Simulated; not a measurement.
Input of a run:

input.yaml

```yaml
crystal:
  lattice:
    - [2.7504, 1.5879441804, 4.4253333333]
    - [-2.7504, 1.5879441804, 4.4253333333]
    - [0.0, -3.1758883608, 4.4253333333]
  atoms:
    - { symbol: La, position: [0.25, 0.25, 0.25] }
    - { symbol: La, position: [0.75, 0.75, 0.75] }
    - { symbol: Mn, position: [0.5, 0.5, 0.5], spin: 4.0 }
    - { symbol: Mn, position: [0.0, 0.0, 0.0], spin: 4.0 }
    - { symbol: O, position: [0.3067, 0.75, 0.1933] }
    - { symbol: O, position: [0.75, 0.1933, 0.3067] }
    - { symbol: O, position: [0.1933, 0.3067, 0.75] }
    - { symbol: O, position: [0.6933, 0.25, 0.8067] }
    - { symbol: O, position: [0.25, 0.8067, 0.6933] }
    - { symbol: O, position: [0.8067, 0.6933, 0.25] }
hamiltonian:
  xc: pbe
  pseudopotentials: { kind: paw }
magnetization:
  spin_polarized: true
kpoints:
  mp_grid: { grid: [6, 6, 6] }
scf:
  occupations: { method: gaussian, width: 0.011 }
output:
  forces: true
  stress: true
  eigenvalues: true
```

Potentials or basis: built-in PAW.

The run is started by

```sh
$ dft run input.yaml --threads 4 --pin off --max-ram 11264MiB --backend cpu --events-out ev --progress --plain --runs-dir out
```

Question: Predict the pressure.

Answer: 7.8 GPa.

Question: Estimate the largest force.

Answer: 0.090 eV/Å.

Forces in eV/Å, atoms in the order of the input:
```
La   0.000  0.000  0.000
La   0.000  0.000  0.000
Mn   0.000  0.000  0.000
Mn   0.000  0.000  0.000
O    0.045  0.078  0.000
O    0.045 -0.078  0.000
O   -0.090  0.000  0.000
O   -0.045 -0.078  0.000
O   -0.045  0.078  0.000
O    0.090  0.000  0.000
```

Caveat: the pressure holds a Pulay correction of +0.6 GPa for the finite cutoff; semilocal functionals often make such compounds metallic where correlation or magnetic order opens a gap, which also shifts bond lengths; only a ferromagnetic start was run, and an antiferromagnetic order may lie lower in energy. Spin-orbit coupling is left out, which matters for the levels of La.

**Measured values to compare with.**

From “Pbnm to R3-c phase transformation in (1-x)LaFeO3.xLaMnO3 solid solution due to modifications in structure, octahedral tilt and valence states of Fe-Mn”, 2020, arxiv:2012.13824, for a powder of LaMnO3 at 300 K: band gap 1.35 eV (optical).

A measured gap of LaMnO3 is 1.35 eV (optical; 300 K; powder; “Pbnm to R3-c phase transformation in (1-x)LaFeO3.xLaMnO3 solid solution due to modifications in structure, octahedral tilt and valence states of Fe-Mn”, 2020, arxiv:2012.13824); the calculated 0.00 eV misses it by -1.35 eV. So large a miss can be the level of theory's own, or it may mean another phase, state or a wrong row. Spin-orbit coupling on La is left out. The value is that of PBE on a finite k mesh, which can miss the band edges, without temperature or zero-point motion. Semilocal functionals fall short of measured gaps as a rule. The run's magnetic order (collinear spin, ferromagnetic start) needn't be the measured crystal's.

Time and hardware: a run of the PBE single point behind this (10 atoms in its input) took 3.4 s (wall time) on 4 threads of AMD EPYC 9R45 (Zen 5), with a peak memory of 0.81 GiB. The host was shared with other jobs. The program was a development build.
